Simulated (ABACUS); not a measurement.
# SiC (Moissanite 3C) (F-43m) in ABACUS: notebook, part 2 of 3

ABACUS 3.10.1. The steps go on from the part before.

## 4. Single point, TPSS

Input file run_abacus.py:

```python
"""ABACUS run from a structure file: ASE reads it, the script writes STRU, KPT and INPUT."""
import re
import subprocess
from ase.io import read
from ase.units import Bohr

atoms = read("SiC.xyz")
atoms = atoms[(-atoms.numbers).argsort(kind="stable")]  # ABACUS lists atoms element by element
pseudo = {'Si': 'Si_ONCV_PBE-1.2.upf', 'C': 'C_ONCV_PBE-1.2.upf'}
orbital = {}
magmoms = None
kmesh = [6, 6, 6]
params = {
    'suffix': 'SiC',
    'calculation': 'scf',
    'basis_type': 'pw',
    'pseudo_dir': './',
    'symmetry': 1,
    'dft_functional': 'MGGA_X_TPSS+MGGA_C_TPSS',
    'ecutwfc': 95,
    'pseudo_rcut': 10,
    'nspin': 1,
    'nbands': 14,
    'ks_solver': 'dav',
    'smearing_method': 'fd',
    'smearing_sigma': 0.00367493,
    'scf_thr': 1e-08,
    'scf_nmax': 100,
    'mixing_type': 'broyden',
    'mixing_beta': 0.7,
    'cal_force': 1,
    'cal_stress': 1,
    'mixing_tau': 1,
    'out_chg': 1,
    'kpar': 4,
}

symbols = atoms.get_chemical_symbols()
elements = list(dict.fromkeys(symbols))
lines = ["ATOMIC_SPECIES"] + [f"{e} {atoms.get_masses()[symbols.index(e)]:.4f} {pseudo[e]}" for e in elements]
if orbital:
    lines += ["", "NUMERICAL_ORBITAL"] + [orbital[e] for e in elements]
lines += ["", "LATTICE_CONSTANT", f"{1 / Bohr:.10f}", "", "LATTICE_VECTORS"]
lines += [" ".join(f"{x:.10f}" for x in v) for v in atoms.cell]
lines += ["", "ATOMIC_POSITIONS", "Direct"]
for e in elements:
    lines += ["", e, "0.0", str(symbols.count(e))]
    for i, p in enumerate(atoms.get_scaled_positions(wrap=False)):
        if symbols[i] == e:
            mag = "" if magmoms is None else " mag " + " ".join(str(x) for x in (magmoms[i] if isinstance(magmoms[i], list) else [magmoms[i]]))
            lines.append(" ".join(f"{x:.10f}" for x in p) + " 1 1 1" + mag)
open("STRU", "w").write("\n".join(lines) + "\n")
open("KPT", "w").write("K_POINTS\n0\nGamma\n%d %d %d 0 0 0\n" % tuple(kmesh))
open("INPUT", "w").write("INPUT_PARAMETERS\n" + "".join(f"{k:<20s}{v}\n" for k, v in params.items()))

done = subprocess.run(['mpirun', '-np', '4', 'abacus'])
if done.returncode:
    raise SystemExit(done.returncode)
log = open("OUT.SiC/running_scf.log").read()
print("final energy (eV):", re.findall(r"FINAL_ETOT_IS (\S+)", log))
```

Input file SiC.xyz:

```xyz
2
Lattice="0.0000000000 2.1790000000 2.1790000000 2.1790000000 0.0000000000 2.1790000000 2.1790000000 2.1790000000 0.0000000000" Properties=species:S:1:pos:R:3 pbc="T T T"
Si     0.0000000000      0.0000000000      0.0000000000
C      3.2685000000      3.2685000000      3.2685000000
```

Potentials or basis: SG15 ONCV 1.2 PBE, plane waves.

On the command line:

```bash
OMP_NUM_THREADS=1 python run_abacus.py > log
```

It converged, with:

| Quantity | Value |
| --- | --- |
| Free energy | -262.6412 eV |
| Pressure | 2.2 GPa |
| Band gap on the k mesh | 1.47 eV, indirect (least direct gap 4.62 eV) |

Levels at points of the mesh, in eV from the valence-band top:
```tsv
k point	band 2	band 3	band 4	band 5	band 6	band 7
(0.00, 0.00, 0.00)	0.00	0.00	0.00	6.50	7.81	7.81
(0.50, 0.50, 0.50)	-8.56	-1.03	-1.03	5.75	7.67	7.67
(0.50, 0.50, 0.00)	-7.79	-3.15	-3.15	1.47	4.59	14.58
```

Caveat: the potentials were made for another functional, which shifts forces and pressure.

## 5. Relaxation of cell and atoms, TPSS

Input file run_abacus.py:

```python
"""Relaxation by an ASE optimiser with ABACUS as a small file-based calculator."""
import re
import subprocess
import numpy as np
from ase.calculators.calculator import Calculator, all_changes
from ase.filters import FrechetCellFilter
from ase.io import read
from ase.optimize import LBFGS
from ase.stress import full_3x3_to_voigt_6_stress
from ase.units import Bohr, GPa

atoms = read("SiC.cif")
atoms = atoms[(-atoms.numbers).argsort(kind="stable")]  # ABACUS lists atoms element by element
pseudo = {'Si': 'Si_ONCV_PBE-1.2.upf', 'C': 'C_ONCV_PBE-1.2.upf'}
orbital = {}
magmoms = None
kmesh = [6, 6, 6]
params = {
    'suffix': 'SiC',
    'calculation': 'scf',
    'basis_type': 'pw',
    'pseudo_dir': './',
    'symmetry': 1,
    'dft_functional': 'MGGA_X_TPSS+MGGA_C_TPSS',
    'ecutwfc': 95,
    'pseudo_rcut': 10,
    'nspin': 1,
    'nbands': 8,
    'ks_solver': 'dav',
    'smearing_method': 'fd',
    'smearing_sigma': 0.00367493,
    'scf_thr': 1e-08,
    'scf_nmax': 100,
    'mixing_type': 'broyden',
    'mixing_beta': 0.7,
    'cal_force': 1,
    'cal_stress': 1,
    'mixing_tau': 1,
    'kpar': 4,
}

def write_input(atoms):
    symbols = atoms.get_chemical_symbols()
    elements = list(dict.fromkeys(symbols))
    lines = ["ATOMIC_SPECIES"] + [f"{e} {atoms.get_masses()[symbols.index(e)]:.4f} {pseudo[e]}" for e in elements]
    if orbital:
        lines += ["", "NUMERICAL_ORBITAL"] + [orbital[e] for e in elements]
    lines += ["", "LATTICE_CONSTANT", f"{1 / Bohr:.10f}", "", "LATTICE_VECTORS"]
    lines += [" ".join(f"{x:.10f}" for x in v) for v in atoms.cell]
    lines += ["", "ATOMIC_POSITIONS", "Direct"]
    for e in elements:
        lines += ["", e, "0.0", str(symbols.count(e))]
        for i, p in enumerate(atoms.get_scaled_positions(wrap=False)):
            if symbols[i] == e:
                mag = "" if magmoms is None else " mag " + " ".join(str(x) for x in (magmoms[i] if isinstance(magmoms[i], list) else [magmoms[i]]))
                lines.append(" ".join(f"{x:.10f}" for x in p) + " 1 1 1" + mag)
    open("STRU", "w").write("\n".join(lines) + "\n")
    open("KPT", "w").write("K_POINTS\n0\nGamma\n%d %d %d 0 0 0\n" % tuple(kmesh))
    open("INPUT", "w").write("INPUT_PARAMETERS\n" + "".join(f"{k:<20s}{v}\n" for k, v in params.items()))

class Abacus(Calculator):
    implemented_properties = ["energy", "free_energy", "forces", "stress"]

    def calculate(self, atoms=None, properties=("energy",), system_changes=all_changes):
        super().calculate(atoms, properties, system_changes)
        write_input(self.atoms)
        subprocess.run(['mpirun', '-np', '4', 'abacus'], check=True)
        log = open("OUT.SiC/running_scf.log").read()
        if "charge density convergence is achieved" not in log:
            raise RuntimeError("SCF not converged")
        rows = lambda title, n: np.array([l.split()[-3:] for l in log.split(title)[-1].split("\n")[2:2 + n]], float)
        energy = float(re.findall(r"FINAL_ETOT_IS (\S+)", log)[-1])
        stress = -rows("TOTAL-STRESS", 3) / 10 * GPa  # ABACUS prints kbar, compression positive
        self.results = dict(energy=energy, free_energy=energy, forces=rows("TOTAL-FORCE", len(self.atoms)), stress=full_3x3_to_voigt_6_stress(stress))

atoms.calc = Abacus()
opt = LBFGS(FrechetCellFilter(atoms), logfile="opt.log", trajectory="relax.traj")
print("optimiser converged:", opt.run(fmax=0.03, steps=60))
```

Input file SiC.cif:

```cif
data_SiC
_cell_length_a 3.08157135
_cell_length_b 3.08157135
_cell_length_c 3.08157135
_cell_angle_alpha 60.00000000
_cell_angle_beta 60.00000000
_cell_angle_gamma 60.00000000
_space_group_name_H-M_alt 'P1'
_space_group_name_Hall 'P 1'
_space_group_IT_number 1
loop_
_space_group_symop_operation_xyz
'x,y,z'
loop_
_atom_site_label
_atom_site_type_symbol
_atom_site_symmetry_multiplicity
_atom_site_Wyckoff_symbol
_atom_site_fract_x
_atom_site_fract_y
_atom_site_fract_z
_atom_site_occupancy
Si1 Si 1 a 0.0000000000 0.0000000000 0.0000000000 1
C1 C 1 a 0.7500000000 0.7500000000 0.7500000000 1
```

Potentials or basis: SG15 ONCV 1.2 PBE, plane waves.

On the command line:

```bash
OMP_NUM_THREADS=1 python run_abacus.py > log
```

running log:

```text
ABACUS v3.10.1

               Atomic-orbital Based Ab-initio Computation at UStc

 ------------------------------------------------------------------------------------

 READING GENERAL INFORMATION
                           global_out_dir = OUT.SiC/
                           global_in_card = INPUT
                               pseudo_dir = ./
                              orbital_dir =
                                    DSIZE = 4
                                    GSIZE = 1

 READING UNITCELL INFORMATION
                                    ntype = 2
                  lattice constant (Bohr) = 1.88973
              lattice constant (Angstrom) = 1

 READING ATOM TYPE 1
                               atom label = Si
                      L=0, number of zeta = 1
                      L=1, number of zeta = 1
                      L=2, number of zeta = 1
             number of atom for this type = 1

 READING ATOM TYPE 2
                               atom label = C
                      L=0, number of zeta = 1
                      L=1, number of zeta = 1
                      L=2, number of zeta = 1
             number of atom for this type = 1

                        TOTAL ATOM NUMBER = 2
DIRECT COORDINATES
    atom                   x                   y                   z     mag                  vx                  vy                  vz
taud_Si1            0.0000000000        0.0000000000        0.0000000000  0.0000        0.0000000000        0.0000000000        0.0000000000
taud_C1            0.7500000000        0.7500000000        0.7500000000  0.0000        0.0000000000        0.0000000000        0.0000000000

                          Volume (Bohr^3) = 141.021
                             Volume (A^3) = 20.8971

 Lattice vectors: (Cartesian coordinate: in unit of a_0)
             +3.09172                  +0                  +0
             +1.54586            +2.67751                  +0
             +1.54586           +0.892504            +2.52438
 Reciprocal vectors: (Cartesian coordinate: in unit of 2 pi/a_0)
            +0.323444           -0.186741           -0.132046
                   -0           +0.373481           -0.132046
                   +0                  -0           +0.396137
 The esolver type has been set to : ksdft_pw

                PAO radial cut off (Bohr) = 10

 Read in pseudopotential file is Si_ONCV_PBE-1.2.upf
                     pseudopotential type = NC
          exchange-correlation functional = PBE
                 nonlocal core correction = 0
                        valence electrons = 4
                                     lmax = 1
                           number of zeta = 0
                     number of projectors = 4
                           L of projector = 0
                           L of projector = 0
                           L of projector = 1
                           L of projector = 1
 XC functional updated to : MGGA_X_TPSS+MGGA_C_TPSS
          exchange-correlation functional = MGGA_X_TPSS+MGGA_C_TPSS
                PAO radial cut off (Bohr) = 10

 Read in pseudopotential file is C_ONCV_PBE-1.2.upf
                     pseudopotential type = NC
          exchange-correlation functional = PBE
                 nonlocal core correction = 0
                        valence electrons = 4
                                     lmax = 1
                           number of zeta = 0
                     number of projectors = 4
                           L of projector = 0
                           L of projector = 0
                           L of projector = 1
                           L of projector = 1
 XC functional updated to : MGGA_X_TPSS+MGGA_C_TPSS
          exchange-correlation functional = MGGA_X_TPSS+MGGA_C_TPSS
     initial pseudo atomic orbital number = 0

 SETUP THE ELECTRONS NUMBER
            electron number of element Si = 4
[... 93 lines left out ...]
                     BRAVAIS LATTICE NAME = 02. Cubic I (body-centered)
                                    ibrav = 2
                       right hand lattice = 1
                        ROTATION MATRICES = 48
                               nkstot_ibz = 16
K-POINTS REDUCTION ACCORDING TO SYMMETRY
     IBZ    DIRECT_X    DIRECT_Y    DIRECT_Z  WEIGHT  ibz2bz
       1  0.00000000  0.00000000  0.00000000  0.0046       0
       2  0.16666667  0.16666667  0.16666667  0.0370       1
       3  0.33333333  0.33333333  0.33333333  0.0370       2
       4  0.50000000  0.50000000  0.50000000  0.0185       3
       5  0.16666667  0.16666667  0.00000000  0.0278       7
       6  0.33333333  0.33333333  0.16666667  0.1111       8
[... 8 lines left out ...]
      15  0.50000000  0.33333333 -0.33333333  0.1111      52
      16  0.50000000  0.33333333 -0.16666667  0.0556      58

                               nkstot now = 16
[... K-POINTS DIRECT COORDINATES: 16 rows ...]

           k-point number in this process = 4
       minimum distributed K point number = 4
[... stars of the k points ...]

[... K-POINTS CARTESIAN COORDINATES: 4 rows ...]

[... K-POINTS DIRECT COORDINATES: 4 rows ...]

 SETUP PLANE WAVES FOR WAVE FUNCTIONS
     energy cutoff for wavefunc (unit:Ry) = 95
              fft grid for wave functions = [ 40, 40, 40 ]
                    number of plane waves = 2733
                         number of sticks = 253

 PARALLEL PW FOR WAVE FUNCTIONS
     PROC   COLUMNS(POT)             PW
        1            253           2733
 --------------- sum -------------------
        1            253           2733

 SETUP NONLOCAL PSEUDOPOTENTIALS IN PLANE WAVE BASIS
 Si non-local projectors:
 projector 1 L=0
 projector 2 L=0
 projector 3 L=1
 projector 4 L=1
 C non-local projectors:
 projector 1 L=0
 projector 2 L=0
 projector 3 L=1
 projector 4 L=1
      TOTAL NUMBER OF NONLOCAL PROJECTORS = 16

 Init Non-Local PseudoPotential table :
 Init Non-Local-Pseudopotential done.

                                     npwx = 2229

 -------------------------------------------
 SELF-CONSISTENT
 -------------------------------------------
                                 init_chg = atomic

 PW ALGORITHM --------------- ION=   1  ELEC=   1--------------------------------

 Density error is 0.404680911947
                          Error Threshold = 0.01
----------------------------------------------------------
     Energy           Rydberg                 eV
----------------------------------------------------------
 E_KohnSham     -19.1898925303       -261.0918824197
 E_Harris       -18.0711387940       -245.8704569478
 E_Fermi        0.7037969977         9.5756494036
----------------------------------------------------------
[... 63 lines left out ...]
 Density error is 3.22013514029e-10
                          Error Threshold = 1.43317668217e-09
----------------------------------------------------------
     Energy           Rydberg                 eV
----------------------------------------------------------
 E_KohnSham     -19.3038690847       -262.6426129985
 E_KS(sigma->0) -19.3038690841       -262.6426129902
 E_Harris       -19.3038494479       -262.6423458252
 E_band         2.0214541773         27.5032950573
 E_one_elec     5.2561669327         71.5138199238
 E_Hartree      2.3797821455         32.3785971779
 E_xc           -6.0773300990        -82.6863179733
 E_Ewald        -20.8624880627       -283.8487121103
 E_entropy(-TS) -0.0000000012        -0.0000000166
 E_descf        0.0000000000         0.0000000000
 E_exx          0.0000000000         0.0000000000
 E_Fermi        0.7409738688         10.0814666847
----------------------------------------------------------

 charge density convergence is achieved
 final etot is -262.642613 eV
 EFERMI = 10.081466685 eV

 STATE ENERGY(eV) AND OCCUPATIONS    NSPIN == 1
 1/4 kpoint (Cartesian) = 0.0000 0.0000 0.0000 (2229 pws)
       1       -6.20566     0.00925926
       2        9.34119     0.00925926
       3        9.34119     0.00925926
       4        9.34119     0.00925926
       5        15.7217    9.45760e-52
       6        17.0813    1.46871e-63
       7        17.0813    1.46871e-63
       8        17.0813    1.46871e-63
[... 21 lines left out ...]
 4/4 kpoint (Cartesian) = 0.16172 0.093370 0.066023 (2186 pws)
       1       -2.65389      0.0370370
       2       0.831735      0.0370370
       3        8.31527      0.0370370
       4        8.31527      0.0370370
       5        14.9989    7.18540e-45
       6        16.9672    5.75221e-62
       7        16.9672    5.75221e-62
       8        19.4481    1.62440e-83

------------------------------------------------------------------------------------------
 TOTAL-FORCE (eV/Angstrom)
------------------------------------------------------------------------------------------
                       Si1         0.0000000000         0.0000000000         0.0000000000
                        C1         0.0000000000         0.0000000000         0.0000000000
------------------------------------------------------------------------------------------

----------------------------------------------------------------
 TOTAL-STRESS (KBAR)
----------------------------------------------------------------
         0.1143294041        -0.0000000000        -0.0000000000
        -0.0000000000         0.1143294041        -0.0000000000
        -0.0000000000        -0.0000000000         0.1143294041
----------------------------------------------------------------
 TOTAL-PRESSURE: 0.114329 KBAR

 --------------------------------------------
 !FINAL_ETOT_IS -262.6426129984931208 eV
 --------------------------------------------
```

Results:

| Property | Result |
| --- | --- |
| Free energy | -262.6426 eV |
| Relaxed volume | 10.45 Å³/atom |
| Relaxed cell | a = 3.092 Å, b = 3.092 Å, c = 3.092 Å, α = 60.00°, β = 60.00°, γ = 60.00° |
| Space group after relaxing (to 0.05 Å) | F-43m (No. 216) |
| Energy gained by relaxing | 0.7 meV/atom |
| Ionic steps | 3 |
| Pressure after relaxing | 0.0 GPa |
| Band gap on the k mesh | 1.48 eV, indirect (least direct gap 4.61 eV) |

The path:
```tsv
step	energy change (eV)	largest force (eV/Å)	pressure (GPa)	volume (Å³)
1	0.0000	0.0000	2.19	20.69
2	-0.0007	0.0000	1.51	20.75
3	-0.0014	0.0000	0.01	20.90
```

Final structure:
```yaml
crystal:
  lattice:
    - [3.09172, 0.00000, 0.00000]
    - [1.54586, 2.67751, 0.00000]
    - [1.54586, 0.89250, 2.52438]
  atoms:
    - { symbol: Si, position: [0.00000, 0.00000, 0.00000] }
    - { symbol: C, position: [0.75000, 0.75000, 0.75000] }
```

Levels at points of the mesh, in eV from the valence-band top:
```tsv
k point	band 1	band 2	band 3	band 4	band 5	band 6	band 7	band 8
(0.00, 0.00, 0.00)	-15.55	0.00	0.00	0.00	6.38	7.74	7.74	7.74
(0.50, 0.50, 0.50)	-12.00	-8.51	-1.03	-1.03	5.66	7.63	7.63	10.11
(0.50, 0.50, 0.00)	-10.56	-7.76	-3.13	-3.13	1.48	4.55	14.47	14.47
```

Caveat: the potentials were made for another functional, which shifts forces and pressure. Zero-point motion and thermal expansion aren't in these numbers.

## 6. Single point, revPBE

Input file run_abacus.py:

```python
"""ABACUS run from a structure file: ASE reads it, the script writes STRU, KPT and INPUT."""
import re
import subprocess
from ase.io import read
from ase.units import Bohr

atoms = read("SiC.xyz")
atoms = atoms[(-atoms.numbers).argsort(kind="stable")]  # ABACUS lists atoms element by element
pseudo = {'Si': '14_Si_4_1.9_1.9_pbe_n_v1.0.upf', 'C': '06_C_4_1.2_1.2_pbe_n_v1.0.upf'}
orbital = {}
magmoms = None
kmesh = [8, 8, 8]
params = {
    'suffix': 'SiC',
    'calculation': 'scf',
    'basis_type': 'pw',
    'pseudo_dir': './',
    'symmetry': 1,
    'dft_functional': 'revpbe',
    'ecutwfc': 82,
    'pseudo_rcut': 10,
    'nspin': 1,
    'nbands': 14,
    'ks_solver': 'dav',
    'smearing_method': 'fd',
    'smearing_sigma': 0.00367493,
    'scf_thr': 1e-08,
    'scf_nmax': 100,
    'mixing_type': 'broyden',
    'mixing_beta': 0.7,
    'cal_force': 1,
    'cal_stress': 1,
    'out_chg': 1,
    'kpar': 4,
}

symbols = atoms.get_chemical_symbols()
elements = list(dict.fromkeys(symbols))
lines = ["ATOMIC_SPECIES"] + [f"{e} {atoms.get_masses()[symbols.index(e)]:.4f} {pseudo[e]}" for e in elements]
if orbital:
    lines += ["", "NUMERICAL_ORBITAL"] + [orbital[e] for e in elements]
lines += ["", "LATTICE_CONSTANT", f"{1 / Bohr:.10f}", "", "LATTICE_VECTORS"]
lines += [" ".join(f"{x:.10f}" for x in v) for v in atoms.cell]
lines += ["", "ATOMIC_POSITIONS", "Direct"]
for e in elements:
    lines += ["", e, "0.0", str(symbols.count(e))]
    for i, p in enumerate(atoms.get_scaled_positions(wrap=False)):
        if symbols[i] == e:
            mag = "" if magmoms is None else " mag " + " ".join(str(x) for x in (magmoms[i] if isinstance(magmoms[i], list) else [magmoms[i]]))
            lines.append(" ".join(f"{x:.10f}" for x in p) + " 1 1 1" + mag)
open("STRU", "w").write("\n".join(lines) + "\n")
open("KPT", "w").write("K_POINTS\n0\nGamma\n%d %d %d 0 0 0\n" % tuple(kmesh))
open("INPUT", "w").write("INPUT_PARAMETERS\n" + "".join(f"{k:<20s}{v}\n" for k, v in params.items()))

done = subprocess.run(['mpirun', '-np', '4', 'abacus'])
if done.returncode:
    raise SystemExit(done.returncode)
log = open("OUT.SiC/running_scf.log").read()
print("final energy (eV):", re.findall(r"FINAL_ETOT_IS (\S+)", log))
```

SiC.xyz is that of step 4.

Potentials or basis: SPMS ONCV 1.0 PBE, plane waves.

On the command line:

```bash
OMP_NUM_THREADS=1 python run_abacus.py > log
```

The run converged. Its results:

* Free energy: -279.1858 eV
* Pressure: 3.9 GPa
* Band gap on the k mesh: 1.40 eV, indirect (least direct gap 4.59 eV)

Levels at points of the mesh, in eV from the valence-band top:
```tsv
k point	band 2	band 3	band 4	band 5	band 6	band 7
(0.00, 0.00, 0.00)	0.00	0.00	0.00	6.25	7.32	7.32
(0.50, 0.50, 0.50)	-8.52	-1.05	-1.05	5.46	7.25	7.25
(0.50, 0.50, 0.00)	-7.79	-3.19	-3.19	1.40	4.38	14.01
```

Caveat: the potentials were made for another functional, which shifts forces and pressure.

[end of part 2 of 3]
